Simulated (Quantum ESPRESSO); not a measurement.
MnSe:

```
Se Mn
1.0
     0.00000    2.91000    2.91000
     2.91000    0.00000    2.91000
     2.91000    2.91000    0.00000
Se Mn
1 1
Direct
  0.75000 0.75000 0.75000
  0.00000 0.00000 0.00000
```

Program: Quantum ESPRESSO 7.5. Alike in all runs: spin collinear, ferromagnetic start; cell as given; smearing fermi-dirac 0.05 eV. Hardware: 2 MPI ranks on Intel(R) Xeon(R) Processor @ 2.50GHz (Skylake/Cascade Lake), on a shared host.

Problem. Order these runs on this cell by their wall time, lowest first.
A. task single point; level PBEsol; potentials or basis GBRV 1.5 PBEsol; k mesh 8 × 8 × 8; cutoff (eV) 612; SCF threshold 4e-10 Ry
B. task band structure; level LDA; potentials or basis GBRV 1.5 LDA; k mesh 8 × 8 × 8; cutoff (eV) 612; form of the LDA correlation PZ81; SCF threshold 4e-10 Ry
C. task band structure; level r2SCAN; potentials or basis SG15 PBE 1.2; k mesh 6 × 6 × 6; cutoff (eV) 952; SCF threshold 1e-08 Ry; symmetry off

Solution. A (58 s), B (210 s), C (2000 s).

Caveats: a cell with one magnetic atom can't hold antiferromagnetic order, which such compounds often take.
